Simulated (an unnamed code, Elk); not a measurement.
## Do two all-electron codes agree on ThS?

```yaml
crystal:
  lattice:
    - [0.00000, 2.84100, 2.84100]
    - [2.84100, 0.00000, 2.84100]
    - [2.84100, 2.84100, 0.00000]
  atoms:
    - { symbol: Th, position: [0.00000, 0.00000, 0.00000] }
    - { symbol: S, position: [0.50000, 0.50000, 0.50000] }
```

Atoms are numbered in the order listed.

Conventional cell: a = 5.682 Å, b = 5.682 Å, c = 5.682 Å, α = 90.00°, β = 90.00°, γ = 90.00°. Th (atom 1) has 6 S at 2.84 Å as nearest neighbours. S (atom 2) is surrounded by 6 Th at 2.84 Å.

The cell is COD entry 9008744, as deposited and not checked against the literature; nothing was relaxed.

No spin–orbit coupling, which matters for the heavy atoms here.

Levels of theory: DFT, PBE, all-electron LAPW, scalar-relativistic (unnamed code); DFT, PBE, all-electron APW+lo, Dirac cores, scalar-relativistic bands (Elk 11.2.3 with local patches).

For LAPW: a Γ-centred 7×7×7 k mesh, Fermi–Dirac smearing of 0.03 eV, basis error target 1 meV/atom, no spin polarisation. Elk uses a Γ-centred 7×7×7 k mesh, Fermi–Dirac smearing of 0.0272 eV, R·Kmax = 8 on the mean sphere radius, lmax = 10; local orbitals for empty d or f shells were added to the species files.

Levels are in eV from the Fermi level of each run, named by the unnamed code's filling and matched by band index.

Task: Give the gap or its absence and band levels at some symmetry points as each program finds them.

Result: Gap: none: bands cross the Fermi level, a metal.
```
                                         quantity  unnamed    Elk  difference
third level below zero at U (0.625, 0.250, 0.625)  -4.869  -4.885      -0.016
  highest filled level at U (0.625, 0.250, 0.625)  -1.564  -1.578      -0.014
    lowest empty level at U (0.625, 0.250, 0.625)   0.930   0.936      +0.006
     third empty level at U (0.625, 0.250, 0.625)   1.620   1.628      +0.008
third level below zero at L (0.500, 0.500, 0.500)  -7.124  -7.148      -0.024
  highest filled level at L (0.500, 0.500, 0.500)  -5.812  -5.831      -0.019
    lowest empty level at L (0.500, 0.500, 0.500)   0.391   0.399      +0.008
     third empty level at L (0.500, 0.500, 0.500)   1.016   1.027      +0.011
third level below zero at K (0.375, 0.375, 0.750)  -4.869  -4.885      -0.016
  highest filled level at K (0.375, 0.375, 0.750)  -1.564  -1.578      -0.014
    lowest empty level at K (0.375, 0.375, 0.750)   0.930   0.936      +0.006
     third empty level at K (0.375, 0.375, 0.750)   1.620   1.628      +0.008
```

Task: How closely do the listed levels (all under 8 eV) agree, and where least?

Result: On average within 13 meV; the largest difference is 24 meV, for the third level below zero at L (0.500, 0.500, 0.500). Mesh, smearing or basis can differ between the runs, so the differences give a measure of numerical error and don't rank the programs.

Wall time of the runs with 2 atoms in the input: unnamed code, 6 s on one thread (processor not recorded). Some hosts were shared with other jobs. The unnamed code was a development build.
